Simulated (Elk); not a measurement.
**Doping TlBr through the nuclear charge of Br**

Fractional nuclear charges stand for the mean of neighbouring elements (the virtual-crystal approximation); no such atom exists.

The cell is held:

```
cell (Å)
  3.9800 0.0000 0.0000
  0.0000 3.9800 0.0000
  0.0000 0.0000 3.9800
atom  nuclear charge  fractional position
  1  81.00  0.0000 0.0000 0.0000
  2  35.00  0.5000 0.5000 0.5000
```

The cell is entry 9008825 of the Crystallography Open Database, unrelaxed.

Computed with Elk 11.2.3 (with local patches); functional PBE, scalar-relativistic. Settings: a Γ-centred 8×8×8 k mesh, Fermi–Dirac smearing of 0.054 eV, R·Kmax = 7.5, lmax = 8, sphere radii Tl 3.08, Br 2.64 bohr, no spin polarisation. Methods: all-electron APW+lo with Dirac cores.

Spin–orbit coupling is left out of the bands (the Dirac cores keep it), which matters for the heavy atoms. The Elk basis is close to the shipped one, so empty levels can be off by a tenth of an eV or more.

Atom 2 changes charge, and the electrons follow. The Tl 5s level counts as depth below the Fermi level (valence top where gapped). N(EF) comes from the interpolated density of states, gaps from the mesh and a band path.

```tsv
charges	gap (eV)	N(EF), interpolated DOS (states/eV/atom)	sphere electrons − Z, atom 2	interstitial electrons	Tl 5s (eV)
34.70 (Se–Br)	0.00	0.65	-1.026	2.248	125.40
34.80 (Se–Br)	0.00	0.56	-1.003	2.222	125.32
35.00 (Br)	1.86	0	-0.957	2.168	?
35.05 (Br–Kr)	0.00	0.10	-0.960	2.163	127.66
35.20 (Br–Kr)	0.00	0.25	-0.969	?	127.82
host + 0.20 e on a uniform background	0.00	0.25	-0.934	2.266	127.88
```

Q: What belongs in the row "35.20 (Br–Kr)", column "interstitial electrons"?

A: 2.149.

Q: Fill in "Tl 5s (eV)" for the row "35.00 (Br)".

A: 125.34.

Timing: 6 timed runs behind this (inputs of 2 atoms) needed 20 s of wall time each, on one thread of Intel Xeon 6975P-C (Granite Rapids). Launch command: `OMP_NUM_THREADS=1 elk`. The machines were shared with other jobs.
